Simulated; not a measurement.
How the vibrations of Sn change with volume

Level of theory: DFT LDA, scalar-relativistic, plane waves, PAW. Plane waves to 420 eV; Γ-centred k mesh 12×12×12; Fermi-Dirac smearing of 0.15 eV. No spin polarisation. Phonons by linear response, acoustic sum rule imposed.

Relaxed structure:
```cif
data_structure
_symmetry_space_group_name_H-M 'P 1'
_symmetry_Int_Tables_number 1
_cell_length_a 4.5794
_cell_length_b 4.5794
_cell_length_c 4.5794
_cell_angle_alpha 60.000
_cell_angle_beta 60.000
_cell_angle_gamma 60.000
_cell_volume 67.91
loop_
_atom_site_label
_atom_site_type_symbol
_atom_site_fract_x
_atom_site_fract_y
_atom_site_fract_z
_atom_site_occupancy
Sn1 Sn 0.50000 0.50000 0.50000 1
Sn2 Sn 0.75000 0.75000 0.75000 1
```

In a metal, frequencies depend on the k mesh and the smearing, soft modes most.

Cells at 0.98 and 1.02 times the equilibrium volume were relaxed in shape and atoms as far as symmetry leaves them free; γ = −d ln ν / d ln V, modes matched by rank.

Problem. Give the optical frequencies at Γ (cm⁻¹) at the three volumes and the mode Grüneisen parameters.

Solution.
| 0.98 V | V | 1.02 V | γ | degeneracy |
| --- | --- | --- | --- | --- |
| 191 | 186 | 181 | 1.33 | 3 |

Problem. What pressures hold the two strained cells, and what bulk modulus follows?

Solution. 0.94 GPa at 0.98 V and -0.84 GPa at 1.02 V, so B = −dP/d ln V ≈ 45 GPa.

Cost: 6 runs of about 2.5 core-minutes in all, on AMD EPYC 7R43 (Zen 3) (shared hosts).